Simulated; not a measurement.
Crystal: CuO.

```
CELL_PARAMETERS angstrom
0.00000 -2.11656 -2.11656
-2.11656 0.00000 -2.11656
2.11656 2.11656 -4.23312
ATOMIC_POSITIONS crystal
Cu 0.50389 0.47699 0.48801
Cu 0.00389 0.97699 0.98801
O 0.74611 0.77301 0.76199
O 0.24611 0.27301 0.26199
```

The cell comes from a database or a generator and needn't be the stable form of this composition.

The cell isn't the ideal one: all O atoms moved 0.2 Å in one direction.

* Program: an electronic-structure code
* Task: relaxation of cell and atoms
* Functional: PBE
* Potentials or basis: SSSP efficiency PAW
* Cutoff: 1225 eV
* Density cutoff: 12245 eV
* k mesh: 10 × 10 × 6
* Occupations: fermi-dirac, width 0.05 eV
* Spin: no spin polarisation

At the start: volume 9.48 Å³/atom.

Where does the relaxation end?

It ends after 6 steps and the volume is 9.56 Å³/atom (+0.8 %); space group Fm-3m (No. 225, to 0.05 Å).

Step by step:
```tsv
step	energy change (eV)	largest force (eV/Å)	volume (Å³)
1	0.0000	1.2138	37.93
2	-0.0768	0.9674	38.23
3	-0.2347	0.0120	38.22
4	-0.2350	0.0043	38.23
5	-0.2351	0.0001	38.24
6	-0.2351	0.0001	38.24
```

Final structure:
```
Cu O
1.0
     0.00041   -2.12423   -2.11846
    -2.12322    0.00014   -2.11820
     2.12507    2.12529   -4.23840
Cu O
2 2
Direct
  0.50000 0.50000 0.50000
  0.00000 0.00000 0.00000
  0.75000 0.75000 0.75000
  0.25000 0.25000 0.25000
```

Caveat: the plane-wave basis is chosen anew once the cell has moved, so the energies of steps on either side of that aren't comparable; the run has no spin polarisation.

Timing: the PBE cell relaxation behind this (4 atoms in its input) took 4.4 min on 2 threads of Arm Neoverse V2, with a peak memory of 1.4 GiB. Command: `dft run input.yaml --threads 2 --pin off --max-ram 5632MiB --backend cpu --events-out ev --progress --plain --runs-dir out`. The host was shared, so the time is rough. The program was a development build.
